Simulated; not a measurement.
Li3Bi: single point with PBE

Crystal: Li3Bi.

```
Bi Li
1.0
     0.01673    3.34550    3.34550
     3.34550    0.01673    3.34550
     3.36222    3.36222    0.00000
Bi Li
1 3
Direct
  0.00000 0.00000 0.00000
  0.25000 0.25000 0.25000
  0.50000 0.50000 0.50000
  0.75000 0.75000 0.75000
```

The cell comes from a database or a generator and needn't be the stable form of this composition.

The cell isn't the ideal one: strained by +1 %.

| Item | Value |
| --- | --- |
| Program | unnamed code |
| Task | single point |
| Functional | PBE |
| Potentials or basis | built-in PAW |
| Cutoff | 420 eV (not typed: the program's choice for these potentials) |
| k mesh | 5 × 5 × 5 |
| Occupations | fermi-dirac, width 0.05 eV |
| Spin | no spin polarisation |

```json
{
  "Pressure": "0.4 GPa",
  "Largest force": "0.004 eV/Å",
  "Band gap on the k mesh": "0.54 eV, indirect (least direct gap 0.97 eV)"
}
```

Forces on the atoms (eV/Å):
```
Bi   0.000  0.000  0.000
Li   0.000  0.000  0.004
Li   0.000  0.000  0.000
Li   0.000  0.000 -0.004
```

Stress tensor (GPa, compression positive):
```
 0.41 -0.42  0.00
-0.42  0.41  0.00
 0.00  0.00  0.41
```

Levels at points of the mesh, in eV from the valence-band top:
```tsv
k point	band 10	band 11	band 12	band 13	band 14	band 15
(0.00, 0.00, 0.00)	-0.06	-0.03	0.00	0.97	2.85	2.89
```

It took 1.8 s on 2 threads of Intel(R) Xeon(R) Processor @ 2.70GHz, with other jobs on the host, peak memory 0.37 GiB.

Caveat: odd divisions of the mesh miss points on the zone boundary, where band edges often lie, so the gap on the mesh can be too wide; spin-orbit coupling is left out, which as a rule narrows the gap of such compounds by several tenths of an eV. A k mesh can miss the band edges.
